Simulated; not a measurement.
Structure: a 7-atom cell of Cu₂WS₄ (P-42m) from a materials database, at its r2SCAN+rVV10 minimum. Space group P-42m (No. 111), tetragonal; conventional cell a = 5.385 Å, c = 5.181 Å, 21.46 Å³ an atom. Around Cu lie 4 S at 2.30 Å and 2 W at 2.69 Å; around W lie 4 S at 2.23 Å and 4 Cu at 2.69 Å; around S lie 1 W at 2.23 Å and 2 Cu at 2.30 Å.

```cif
data_structure
_symmetry_space_group_name_H-M 'P-42m'
_symmetry_Int_Tables_number 111
_cell_length_a 5.3850
_cell_length_b 5.3850
_cell_length_c 5.1815
_cell_angle_alpha 90.000
_cell_angle_beta 90.000
_cell_angle_gamma 90.000
_cell_volume 150.25
loop_
_atom_site_label
_atom_site_type_symbol
_atom_site_symmetry_multiplicity
_atom_site_Wyckoff_symbol
_atom_site_fract_x
_atom_site_fract_y
_atom_site_fract_z
_atom_site_occupancy
Cu1 Cu 2 e 0.00000 0.50000 0.00000 1
W1 W 1 a 0.00000 0.00000 0.00000 1
S1 S 4 n 0.23942 0.76058 0.24887 1
```

4 runs of a plane-wave code on this cell differ in the functional (and in the settings that go with it). Levels are in eV from each run's valence top; v1 is the last filled band, c1 the first empty one.

Run A, mean stress +1.4 GPa (compression positive):

| point | v2 | v1 | c1 | c2 |
| --- | --- | --- | --- | --- |
| Γ | -1.09 | -0.50 | 2.42 | 2.54 |
| X | -0.54 | -0.54 | 2.17 | 2.96 |
| M | -0.78 | -0.12 | 2.63 | 3.00 |
| Z | -0.85 | -0.85 | 2.39 | 3.08 |
| R | -1.07 | -0.17 | 2.85 | 2.89 |
| A | 0.00 | 0.00 | 3.06 | 3.12 |

Run B, mean stress +1.3 GPa (compression positive):

| point | v2 | v1 | c1 | c2 |
| --- | --- | --- | --- | --- |
| Γ | -1.10 | -0.52 | 3.15 | 3.27 |
| X | -0.55 | -0.55 | 2.89 | 3.70 |
| M | -0.80 | -0.12 | 3.36 | 3.72 |
| Z | -0.86 | -0.86 | 3.12 | 3.81 |
| R | -1.09 | -0.17 | 3.58 | 3.61 |
| A | 0.00 | 0.00 | 3.79 | 3.86 |

Run C, mean stress +3.2 GPa (compression positive):

| point | v2 | v1 | c1 | c2 |
| --- | --- | --- | --- | --- |
| Γ | -0.88 | -0.36 | 1.56 | 1.67 |
| X | -0.48 | -0.46 | 1.33 | 2.02 |
| M | -0.66 | -0.10 | 1.73 | 2.12 |
| Z | -0.70 | -0.70 | 1.52 | 2.13 |
| R | -0.88 | -0.17 | 1.92 | 2.02 |
| A | 0.00 | 0.00 | 2.13 | 2.18 |

Run D, mean stress +0.9 GPa (compression positive):

| point | v2 | v1 | c1 | c2 |
| --- | --- | --- | --- | --- |
| Γ | -0.88 | -0.37 | 1.70 | 1.82 |
| X | -0.49 | -0.48 | 1.47 | 2.18 |
| M | -0.67 | -0.09 | 1.88 | 2.28 |
| Z | -0.70 | -0.70 | 1.68 | 2.28 |
| R | -0.89 | -0.18 | 2.08 | 2.19 |
| A | 0.00 | 0.00 | 2.28 | 2.34 |

Problem. Match the runs to PBE, r2SCAN, HSE06, PBE0.

Solution. A is HSE06, B is PBE0, C is PBE, D is r2SCAN. In order of the gap: PBE 1.33, r2SCAN 1.47, HSE06 2.17, PBE0 2.89 eV.

The values are computed, spin-unpolarised, and not measurements.

No spin-orbit coupling is included; it can move band edges with weight on the heavy atoms by tenths of an eV.

The program warns that its thresholds are loose for a hybrid's stress.

The meshes of the hybrids are coarse, so their gaps aren't converged to the digits shown.

Cost: 6 timed runs behind this (inputs of 7 atoms) took 7 s to 1.8 min of wall time each (median 23 s), on 4 threads of Intel Xeon 6975P-C (Granite Rapids). Of these: PBE band structure, 7 s; r2SCAN single point, 9.7 s; r2SCAN+rVV10 relaxation, 33 s; HSE06 single point, 90 s; PBE0 single point, 1.8 min. Launch command: `dft run input.yaml --threads 4 --pin off --max-ram 5529MiB --backend cpu --events-out ev --progress --plain --runs-dir out`. The times give a sense of scale, and aren't a controlled comparison. The hosts were shared, and the program was a development build.
